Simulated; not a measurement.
The bulk modulus of VO2 from a series of volumes

Reference cell: a structure deposited in the COD, its atoms then relaxed with PBE in this cell.

Space group P2_1/c (No. 14); a = 5.3489, b = 4.5170, c = 5.3750 Å, β = 115.24°.

```
site  Wyckoff  site symmetry       x       y       z
   V       4e              1  0.2470  0.0061  0.2320
  O5       4e              1  0.1019  0.7962  0.8970
  O9       4e              1  0.4010  0.3029  0.0966
```

One atom of each set is listed.

The numbers come from a DFT calculation (PBE, plane waves and PAW, scalar-relativistic, collinear spin, 420 eV cutoff, Γ-centred 8×8×8 k-points, Fermi–Dirac smearing 0.05 eV). Start moments as typed (μB): 1 on each V, none on the rest.

The cell is scaled uniformly, and the ions relax again at each size.

```
V/V₀  pressure (GPa)
0.94            21.0
0.96            14.5
0.98             8.7
1.00             3.5
1.02            -0.8
1.04            -4.1
1.06               ?
```

**Question.** Estimate the row at V/V₀ = 1.06 and the bulk modulus.

**Answer.** pressure (GPa): -6.6. Worked: a parabola in ln(V/V₀) through the other 6 rows gives -7.1 GPa there. It crosses zero pressure at V/V₀ = 1.017, the equilibrium volume of this functional, where the bulk modulus is B = −dP/d ln V = 204 GPa. The shape of the cell is held, so in this non-cubic crystal both values are those of uniform scaling, and B is an upper bound to the hydrostatic one.

Semilocal functionals can leave a metal where correlation in the d or f shell opens a gap in the real compound, and that would change the values at and beside V. All moments are parallel here, as the start or the cell imposes; many such compounds order antiparallel, where fields and spin densities carried over to other atoms largely cancel. The magnetic order is the one that the run reached from its start moments, not necessarily the measured one.

Cost: 7 timed runs behind this (inputs of 12 atoms) needed 2.2 to 5.3 min of wall time each (median 3.7 min), on 4 threads of AMD EPYC 7B13 (Zen 3). Launch command: `dft run input.yaml --threads 4 --pin off --max-ram 8192MiB --backend cpu --events-out ev --progress --plain --runs-dir out`. The hosts were shared with other jobs. The program was a development build.
